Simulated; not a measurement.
CH2F2 in its lowest state found on the top face of a (100) slab of ZrN (Fm-3m (No. 225)), 3 planes, outer planes ZrN (top) and ZrN (bottom); 1 a cell of 41.57 Å², its atoms last:

```yaml
crystal:
  lattice:
    - [6.44759, 0.00000, 0.00000]
    - [0.00000, 6.44759, 0.00000]
    - [0.00000, 0.00000, 24.33854]
  atoms:
    - { symbol: Zr, position: [0.25000, 0.25000, 0.32870] }
    - { symbol: Zr, position: [0.25000, 0.75000, 0.32870] }
    - { symbol: Zr, position: [0.75000, 0.25000, 0.32870] }
    - { symbol: Zr, position: [0.75000, 0.75000, 0.32870] }
    - { symbol: N, position: [0.50000, 0.50000, 0.32870] }
    - { symbol: N, position: [0.50000, 0.00000, 0.32870] }
    - { symbol: N, position: [0.00000, 0.50000, 0.32870] }
    - { symbol: N, position: [0.00000, 0.00000, 0.32870] }
    - { symbol: Zr, position: [0.50069, 0.49994, 0.42089] }
    - { symbol: Zr, position: [0.50079, 0.99993, 0.42084] }
    - { symbol: Zr, position: [0.99919, 0.49994, 0.42072] }
    - { symbol: Zr, position: [0.99902, 0.99994, 0.42076] }
    - { symbol: N, position: [0.74994, 0.75014, 0.41889] }
    - { symbol: N, position: [0.74994, 0.24971, 0.41885] }
    - { symbol: N, position: [0.24991, 0.74990, 0.41920] }
    - { symbol: N, position: [0.24991, 0.24997, 0.41919] }
    - { symbol: Zr, position: [0.75025, 0.74987, 0.50987] }
    - { symbol: Zr, position: [0.75034, 0.24976, 0.50986] }
    - { symbol: Zr, position: [0.24915, 0.75072, 0.50921] }
    - { symbol: Zr, position: [0.24914, 0.24908, 0.50919] }
    - { symbol: N, position: [0.00002, 0.99981, 0.51777] }
    - { symbol: N, position: [0.00038, 0.49991, 0.51668] }
    - { symbol: N, position: [0.49957, 0.99986, 0.51785] }
    - { symbol: N, position: [0.49957, 0.49985, 0.51764] }
    - { symbol: F, position: [0.74938, 0.32528, 0.62185] }
    - { symbol: C, position: [0.63947, 0.49833, 0.63854] }
    - { symbol: F, position: [0.74758, 0.67295, 0.62209] }
    - { symbol: H, position: [0.63428, 0.49761, 0.68362] }
    - { symbol: H, position: [0.48953, 0.49781, 0.61718] }
```

Level of theory: DFT PBE+D3(BJ), scalar-relativistic, plane waves, PAW. Settings: cutoff 420 eV, Γ-centred mesh 3×3×1 on the computed 29-atom cell, Gaussian smearing of 0.10 eV; no spin polarisation. The cell repeats along c with a dipole correction in the vacuum.

The clean top face has a work function of 2.39 eV. Adsorption changes the slab's dipole along +c by Δp = +0.2216 e·Å a cell (+1.06 D an adsorbate).

(1) What change of work function does the Helmholtz equation give?

(2) How does that compare with the calculation?

(3) What does the sign say about the electrons?

## Answers

(1) A sheet of dipoles makes a step in an electron's potential energy of −e·Δp/(ε0·A), and e/ε0 = 180.95 eV·Å for Δp in e·Å: −180.95 × (0.2216)/41.57 = -0.96 eV. This is the change of φ(top) − φ(bottom). If the bottom face is unmoved, φ(top) becomes 1.42 eV.

(2) φ(top) changes by -1.00 eV and φ(bottom) by -0.03 eV, so their difference changes by -0.97 eV. The bottom face hardly moves.

(3) The change of dipole points out of the surface, so the work function falls. The molecule's own dipole can set this sign. Δp also holds the adsorbate's own dipole and the moves of the surface atoms, so it isn't a charge transfer alone.

Wall times, where recorded: PBE+D3(BJ) cell relaxation (2 atoms), 3.6 s; PBE+D3(BJ) single point (3 runs, 5 to 29 atoms), 3.3 to 36 s each; PBE+D3(BJ) relaxation (4 runs, 5 to 29 atoms), 15 s to 21 min each. They ran on 4 threads of Arm Neoverse V1 or Arm Neoverse V2. Launch command of the longest: `dft run input.yaml --threads 4 --pin off --max-ram 10240MiB --backend cpu --events-out ev --progress --plain --runs-dir out`. Each time covers all that its run computed. The hosts were shared, and the program was a development build.
